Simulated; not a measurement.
Geometry optimisation: input, command and trajectory.

```yaml
crystal:
  lattice:
    - [4.0845078461, 0.0, 0.0]
    - [0.0, 4.0845078461, 0.0]
    - [0.0, 0.0, 4.0845078461]
  atoms:
    - { symbol: Rb, position: [0.5, 0.5, 0.5] }
    - { symbol: Au, position: [0.0, 0.0, 0.0] }
basis:
  ecutwfc: 500
kpoints:
  mp_grid: { grid: [10, 10, 10] }
hamiltonian:
  xc: r2scan
scf:
  occupations: { method: gaussian, width: 0.02 }
output:
  forces: true
  stress: true
  eigenvalues: true
relax:
  adjacent_minimum: "off"
  f_tol: 0.008
  max_steps: 50
  cell: { stress_tol: 0.08, p_target: 1.0 }
```

```bash
dft run input.yaml --threads 1 --pin off --max-ram 2560MiB --backend cpu --events-out ev --progress --plain --runs-dir out
```

All numbers below come from DFT r2SCAN, scalar-relativistic, plane waves, PAW.

Of 4 frames 4 are shown, positions in Å and forces in eV/Å; the SCF threshold varies from step to step. Steps run on the plane waves of an earlier cell, with a Pulay correction in the pressure. The basis is chosen afresh for the last frame, the zero of the energies, and at times for earlier ones too; energy and pressure step there, also at an unchanged geometry. The relaxation lowers the enthalpy F + PV at the target pressure, so the free energy itself can rise.

```xyz
2
Lattice="4.0845 0.0000 0.0000 0.0000 4.0845 0.0000 0.0000 0.0000 4.0845" Properties=species:S:1:pos:R:3:forces:R:3 pbc="T T T" step=1 free_energy_over_end_meV_per_atom=-5.61 pressure_GPa=0.15
Rb    2.0423    2.0423    2.0423    0.0000    0.0000    0.0000
Au    0.0000    0.0000    0.0000    0.0000    0.0000    0.0000
2
Lattice="4.0553 0.0000 0.0000 0.0000 4.0553 0.0000 0.0000 0.0000 4.0553" Properties=species:S:1:pos:R:3:forces:R:3 pbc="T T T" step=2 free_energy_over_end_meV_per_atom=-4.22 pressure_GPa=0.53
Rb    2.0277    2.0277    2.0277    0.0000    0.0000    0.0000
Au    0.0000    0.0000    0.0000    0.0000    0.0000    0.0000
2
Lattice="4.0209 0.0000 0.0000 0.0000 4.0209 0.0000 0.0000 0.0000 4.0209" Properties=species:S:1:pos:R:3:forces:R:3 pbc="T T T" step=3 free_energy_over_end_meV_per_atom=-0.28 pressure_GPa=1.04
Rb    2.0105    2.0105    2.0105    0.0000    0.0000    0.0000
Au    0.0000    0.0000    0.0000    0.0000    0.0000    0.0000
2
Lattice="4.0209 0.0000 0.0000 0.0000 4.0209 0.0000 0.0000 0.0000 4.0209" Properties=species:S:1:pos:R:3:forces:R:3 pbc="T T T" step=4 free_energy_over_end_meV_per_atom=0.00 pressure_GPa=1.04
Rb    2.0105    2.0105    2.0105    0.0000    0.0000    0.0000
Au    0.0000    0.0000    0.0000    0.0000    0.0000    0.0000
```

It took 35 s on 1 thread of Arm Neoverse V1 (shared host), peak memory 0.49 GiB.

Spin–orbit coupling is left out, which can shift energies with elements as heavy as these.